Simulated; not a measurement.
**Yb on a Sr site in SrClF**

Level of theory: PBEsol+U (Yb 6 eV), collinear spin where a state has unpaired electrons to hold, scalar-relativistic; plane waves to 420 eV (PAW set soft_2), k-mesh 2×2×2. The host itself was relaxed with PBEsol.

The relaxed host crystal (Kohn–Sham gap 5.73 eV over the whole zone):

```
CELL_PARAMETERS angstrom
4.08520 0.00000 0.00000
0.00000 4.08520 0.00000
0.00000 0.00000 6.91327
ATOMIC_POSITIONS crystal
Sr 0.00000 0.50000 0.79868
Sr 0.50000 0.00000 0.20132
Cl 0.50000 0.00000 0.64362
Cl 0.00000 0.50000 0.35638
F 0.50000 0.50000 0.00000
F 0.00000 0.00000 0.00000
```

Supercell of 24 atoms, rows of the matrix [[-2,0,0],[0,2,0],[1,-1,-1]] times the cell vectors; Yb on a Sr site at (0.000, 0.500, 0.799) in fractions of the cell above. Atoms are relaxed at the host's cell, from a start shaken by 0.03 Å near the defect; charged cells sit in a uniform background. The cell loses 1 of its 8 Sr, so this is a heavily doped crystal.

Distances from the Yb atom (Å), by shell of the perfect crystal:

```
shell      perfect crystal            charge +1  charge 0
  4 F                 2.47                 2.22      2.40
 5 Cl  3.08 (3.06 to 3.08)  2.98 (2.93 to 3.15)      3.05
```

```tsv
charge	moment of the cell (μB)	moment on Yb (μB)	4f electrons on Yb	gap of the cell on the mesh (eV)	carriers
+1	1.00	0.98	13.0	1.04	none in the bands
0	0.00	0.00	–	3.30	none in the bands
```

On this mesh the host's own supercell has a gap of 5.72 eV.

The moment on Yb matches Yb3+ (4f13) at charge +1 and Yb2+ (4f14) at charge 0.

Where are the charge-transition levels, and which charge is stable?

Charge-transition levels, with point-charge and potential-alignment terms: (+1/0) lies 1.68 eV above the valence band top. Lowest charge for a Fermi level at the valence band top: +1, at mid gap: 0, at the conduction band bottom: 0 (among the charges +1, 0).

No formation energy is given, since the elements' reference energies were found without the U used here.

Caveats: at charge +1: open f or d shells may hold a state above the lowest; semilocal functionals make gaps too small, which shifts levels too; small supercell, so energies and levels can be off by tenths of an eV; one random start near the defect, so other minima are possible; the program doubts the potential alignment, as is usual in cells this small.
